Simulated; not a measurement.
What moves the pressure of EuTe?

```
CELL_PARAMETERS angstrom
0.00000 3.29200 3.29200
3.29200 0.00000 3.29200
3.29200 3.29200 0.00000
ATOMIC_POSITIONS crystal
Eu 0.00000 0.00000 0.00000
Te 0.50000 0.50000 0.50000
```

Atom numbers follow the list: Eu1, Te2.

The cell is COD entry 9008635, as deposited and not checked against the literature; nothing was relaxed.

Semilocal functionals without a Hubbard term describe localised f shells poorly; where the shell is localised, the real material differs.

The magnetic state is the one reached from the start moments; no search over orders was made, so it needn't be the ground state.

Computed with DFT, PBE, all-electron LAPW, scalar-relativistic.

Numerical set-up: a Γ-centred 11×11×11 k mesh, Fermi–Dirac smearing of 0.05 eV, basis error target 0.5 meV/atom, spin-polarised from start moments Eu1 7 μB.

Spin–orbit coupling is off unless a change turns it on.

In this reference run the pressure is -0.6 GPa (positive in compression). Each change below is made alone, on the same k mesh, with fractional coordinates held unless an atom is moved; x, y and z are the Cartesian axes.

Problem. One change shifts the pressure by 0.0 GPa. Which?
A. volume scaled by 0.98
B. x and y strained by -1.5 %, z held
C. volume scaled by 1.02
D. equal xy, yz and zx engineering shear strains of +4 %

Solution. D. The others give: x and y strained by -1.5 %, z held, +1.0 GPa; volume scaled by 0.98, +0.6 GPa; volume scaled by 1.02, -0.6 GPa.

Cost: 5 timed runs behind this (inputs of 2 atoms) took 68 s to 3.4 min of wall time each (median 79 s), on one thread (processor not recorded). The program was a development build.
